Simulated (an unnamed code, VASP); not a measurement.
**One calculation of CaF2, two programs**

Contents of POSCAR:

```
CaF2
1.0
    0.0000000000      2.9497500000      2.5127500000
    2.9497500000      0.0000000000      2.5127500000
    2.9497500000      2.9497500000      0.0000000000
Ca F
1 2
Direct
    0.0000000000      0.0000000000      0.0000000000
    0.2500000000      0.2500000000      0.2500000000
    0.7500000000      0.7500000000      0.7500000000
```

File INCAR.step1:

```
PREC = Accurate
ENCUT = 520
ISMEAR = 0
SIGMA = 0.05
LREAL = F
LASPH = T
NELM = 100
NBANDS = 19
GGA = PE
ALGO = Normal
EDIFF = 1E-4
LWAVE = T
LCHARG = F
```

File INCAR.step2:

```
PREC = Accurate
ENCUT = 520
EDIFF = 1E-7
ISMEAR = 0
SIGMA = 0.05
LREAL = F
LASPH = T
NELM = 100
ALGO = Normal
ISIF = 2
LWAVE = F
LCHARG = T
METAGGA = R2SCAN
LMIXTAU = T
LELF = T
LVHAR = T
NBANDS = 19
ISTART = 1
```

Contents of KPOINTS:

```
Automatic mesh
0
Gamma
  8 8 8
```

Input for the unnamed code:

```yaml
crystal:
  lattice:
    - [0.0, 2.94975, 2.51275]
    - [2.94975, 0.0, 2.51275]
    - [2.94975, 2.94975, 0.0]
  atoms:
    - { symbol: Ca, position: [0.0, 0.0, 0.0] }
    - { symbol: F, position: [0.25, 0.25, 0.25] }
    - { symbol: F, position: [0.75, 0.75, 0.75] }
basis:
  ecutwfc: 500
kpoints:
  mp_grid: { grid: [8, 8, 8] }
hamiltonian:
  xc: r2scan
scf:
  occupations: { method: gaussian, width: 0.05 }
output:
  forces: true
  stress: true
  eigenvalues: true
```

Change from the starting cell: strain +0.080 along x and y, -0.080 along z, atoms carried along.

Alike in both runs: task single point; functional r2SCAN; k mesh 8 × 8 × 8; occupations gaussian, width 0.05 eV; no spin polarisation.

|  | VASP | unnamed code |
| --- | --- | --- |
| version | VASP 6.6.1 | unnamed code |
| potentials or method | VASP PAW PBE potentials, release 64 (Ca_sv, F) | scalar-relativistic, plane waves, PAW |
| plane-wave cutoff (eV) | 520 | 500 |
| valence electrons in the cell | 24 | 24 |

```csv
,VASP,unnamed code,unnamed code less VASP
gap on the k mesh at the Fermi level (eV),6.44,6.45,+0.010
least direct gap on the mesh (eV),6.57,6.58,+0.010
pressure (GPa),-5.6,-5.9,-0.30
largest component of the traceless stress (GPa),12.28,12.38,+0.092
```

Caveats: the PAW data sets were made with another functional, which shifts forces and pressure a little (VASP). A k mesh can miss the band edges.
